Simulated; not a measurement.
Task: a comparison of functionals at one structure of HgTe, space group P3_121, with the DFT code, driven from Python. Give the script and its output. Use (first run): BLYP, PAW, the default cutoff (420 eV here), 6×6×2 k-points, fixed occupations. The script varies functional: blyp, pbesol, r2scan.

Input file `POSCAR_hgte`:
```text
HgTe
1.0
   4.65543750    0.00000000    0.00000000
  -2.32771875    4.03172714    0.00000000
   0.00000000    0.00000000   10.42318864
Hg Te
3 3
Direct
   0.31614153    0.31614153    0.00000000
   0.00000000    0.68385847    0.66666667
   0.68385847    0.00000000    0.33333333
   0.48557095    0.48557095    0.50000000
   0.00000000    0.51442905    0.16666667
   0.51442905    0.00000000    0.83333333
```

`xc_hgte.py`
```python
"""Functional comparison for HgTe (totals differ with the potentials too)."""

import warnings

import dft as az
from ase.io import read

warnings.simplefilter("ignore", az.DeckWarning)

atoms = read("POSCAR_hgte", format="vasp")
structure = az.Crystal.from_ase(atoms)

calculation = (
    structure.calculation()
    .kpoints(6, 6, 2)
    .occupations("fixed")
    .pseudopotentials("paw")
    .band_table()
)

rows = []
for value in ["blyp", "pbesol", "r2scan"]:
    rep = calculation.functional(value).run().report
    rows.append((value, rep["free_energy_ev"] / len(rep["lattice"]["sites"]), rep["n_iterations"], rep["gap_by_band_count_ev"], rep["n_kpoints"]))

print("  functional   F/atom (eV)    iterations  gap by band count (eV)      k-points")
for row in rows:
    print(f"{str(row[0]):>12s}  {row[1]:12.5f}  {row[2]:12d}  {row[3]:22.3f}  {row[4]:12d}")
```

`python xc_hgte.py` gives:
```text
  functional   F/atom (eV)    iterations  gap by band count (eV)      k-points
        blyp  -10419.12445             7                   0.638            14
      pbesol  -10284.84767             7                   0.605            14
      r2scan  -10411.48665             7                   0.870            14
```

Reading the output:
- Spin-orbit coupling, left out here, can change this gap by several tenths of an eV, and inverted bands can meet off the mesh.
- This cell is a computed structure, which may not be the phase found in nature.
- Levels are Kohn-Sham eigenvalues on this mesh, without spin-orbit coupling.
- Total energies of different functionals can't be compared; pressures, moments and gaps at this one structure can.
- Timing: 42 s on 1 thread of Arm Neoverse V2, on a shared host, peak memory 0.9 GiB.
